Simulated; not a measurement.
All numbers below come from an electronic-structure code, DFT PBE, scalar-relativistic, plane waves, PAW. All cells share a 420 eV cutoff and Γ-centred k meshes spaced at most 0.3 Å⁻¹ (0.19 for metals, 2π included).

These are static lattice energies at zero pressure. The comparison covers the computed candidates alone. The k mesh leaves about 4 meV/atom of noise in metals. No dispersion correction is applied, so the spacing between layers, chains or molecules is poorly fixed, and with it the volume and density (PdF4 Cmmm). No run is spin-polarised.

Q: Which of these relaxed structures of PdF4 is the lowest in energy?
A.

Space group Cmmm (No. 65). a = 5.697 Å, b = 10.758 Å, c = 2.749 Å, α = 90.00°, β = 90.00°, γ = 90.00°
```tsv
atom	site	symmetry	x	y	z
Pd	2c	mmm	0.5000	0.0000	0.5000
F	8p	..m	0.2964	0.1079	0.0000
```

B.

Space group Fdd2 (No. 43). a = 9.399 Å, b = 9.432 Å, c = 6.129 Å, α = 90.00°, β = 90.00°, γ = 90.00°
| atom | site | symmetry | x | y | z |
| --- | --- | --- | --- | --- | --- |
| Pd | 8a | ..2 | 0.7500 | 0.2500 | 0.7573 |
| F | 16b | 1 | 0.8977 | 0.1008 | 0.2159 |
| F | 16b | 1 | 0.6476 | 0.1489 | 0.5038 |

A: B. The Fdd2 (No. 43) one; the other lies 599 meV/atom higher.

Wall times, where recorded: PBE relaxation (2 atoms), 25 s on one thread; PBE cell relaxation (4 runs), 4.3 s to 4.7 min each on 1 to 2 threads. They ran on various Arm Neoverse and Intel Xeon processors (where recorded). The times give a sense of scale, and aren't a controlled comparison. Some hosts were shared, so the times are rough. The program was a development build.
